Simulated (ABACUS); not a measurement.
Here is an ABACUS 3.10.1 calculation.

Contents of run_abacus.py:

```python
"""ABACUS run from a structure file: ASE reads it, the script writes STRU, KPT and INPUT."""
import re
import subprocess
from ase.io import read
from ase.units import Bohr

atoms = read("CuO.cif")
atoms = atoms[(-atoms.numbers).argsort(kind="stable")]  # ABACUS lists atoms element by element
pseudo = {'Cu': 'cu_pbe_v1.2.uspp.F.UPF', 'O': 'o_pbe_v1.2.uspp.F.UPF'}
orbital = {}
magmoms = None
kmesh = [7, 7, 4]
params = {
    'suffix': 'CuO',
    'calculation': 'scf',
    'basis_type': 'pw',
    'pseudo_dir': './',
    'symmetry': 1,
    'dft_functional': 'pbe',
    'ecutwfc': 40,
    'pseudo_rcut': 10,
    'nspin': 1,
    'nbands': 30,
    'ks_solver': 'dav',
    'smearing_method': 'fd',
    'smearing_sigma': 0.00367493,
    'scf_thr': 1e-08,
    'scf_nmax': 100,
    'mixing_type': 'broyden',
    'mixing_beta': 0.7,
    'cal_force': 1,
    'cal_stress': 1,
    'ecutrho': 320,
    'kpar': 4,
}

symbols = atoms.get_chemical_symbols()
elements = list(dict.fromkeys(symbols))
lines = ["ATOMIC_SPECIES"] + [f"{e} {atoms.get_masses()[symbols.index(e)]:.4f} {pseudo[e]}" for e in elements]
if orbital:
    lines += ["", "NUMERICAL_ORBITAL"] + [orbital[e] for e in elements]
lines += ["", "LATTICE_CONSTANT", f"{1 / Bohr:.10f}", "", "LATTICE_VECTORS"]
lines += [" ".join(f"{x:.10f}" for x in v) for v in atoms.cell]
lines += ["", "ATOMIC_POSITIONS", "Direct"]
for e in elements:
    lines += ["", e, "0.0", str(symbols.count(e))]
    for i, p in enumerate(atoms.get_scaled_positions(wrap=False)):
        if symbols[i] == e:
            mag = "" if magmoms is None else " mag " + " ".join(str(x) for x in (magmoms[i] if isinstance(magmoms[i], list) else [magmoms[i]]))
            lines.append(" ".join(f"{x:.10f}" for x in p) + " 1 1 1" + mag)
open("STRU", "w").write("\n".join(lines) + "\n")
open("KPT", "w").write("K_POINTS\n0\nGamma\n%d %d %d 0 0 0\n" % tuple(kmesh))
open("INPUT", "w").write("INPUT_PARAMETERS\n" + "".join(f"{k:<20s}{v}\n" for k, v in params.items()))

done = subprocess.run(['mpirun', '-np', '4', 'abacus'])
if done.returncode:
    raise SystemExit(done.returncode)
log = open("OUT.CuO/running_scf.log").read()
print("final energy (eV):", re.findall(r"FINAL_ETOT_IS (\S+)", log))
```

The input CuO.cif:

```cif
data_CuO
_cell_length_a 2.90398402
_cell_length_b 2.90398402
_cell_length_c 5.13210000
_cell_angle_alpha 97.78081912
_cell_angle_beta 97.78081912
_cell_angle_gamma 72.31643215
_space_group_name_H-M_alt 'P1'
_space_group_name_Hall 'P 1'
_space_group_IT_number 1
loop_
_space_group_symop_operation_xyz
'x,y,z'
loop_
_atom_site_label
_atom_site_type_symbol
_atom_site_symmetry_multiplicity
_atom_site_Wyckoff_symbol
_atom_site_fract_x
_atom_site_fract_y
_atom_site_fract_z
_atom_site_occupancy
Cu1 Cu 1 a 0.4968000000 0.0032000000 0.5000000000 1
Cu2 Cu 1 a 0.0032000000 0.4968000000 0.0000000000 1
O1 O 1 a 0.4056000000 0.5714000000 0.7537000000 1
O2 O 1 a 0.5714000000 0.4056000000 0.2537000000 1
```

Potentials or basis: GBRV ultrasoft 1.5 PBE, plane waves.

The run is started by

```console
$ OMP_NUM_THREADS=1 python run_abacus.py > log
```

Q: Estimate the pressure.

A: 6.9 GPa.

Q: Predict the band gap on the k mesh.

A: None (metal or under the smearing width).

Q: What does it give for the largest force?

A: 0.783 eV/Å.

Stress tensor (GPa, compression positive):
```
 7.04 -0.34 -1.58
-0.34  7.25 -1.15
-1.58 -1.15  6.38
```

Caveat: there are fewer bands than atomic start orbitals, so a level may be missed at k points of high symmetry; the run has no spin polarisation; semilocal functionals often make such compounds metallic where correlation or magnetic order opens a gap, which also shifts bond lengths. With open d or f shells a metallic result of PBE can be an artefact of self-interaction; +U or a hybrid may open a gap.

Run time: the PBE single point behind this (4 atoms in its input) took 43 s of wall time on 4 MPI ranks of Intel Xeon Platinum 8259CL (Skylake/Cascade Lake). The host was shared with other jobs.
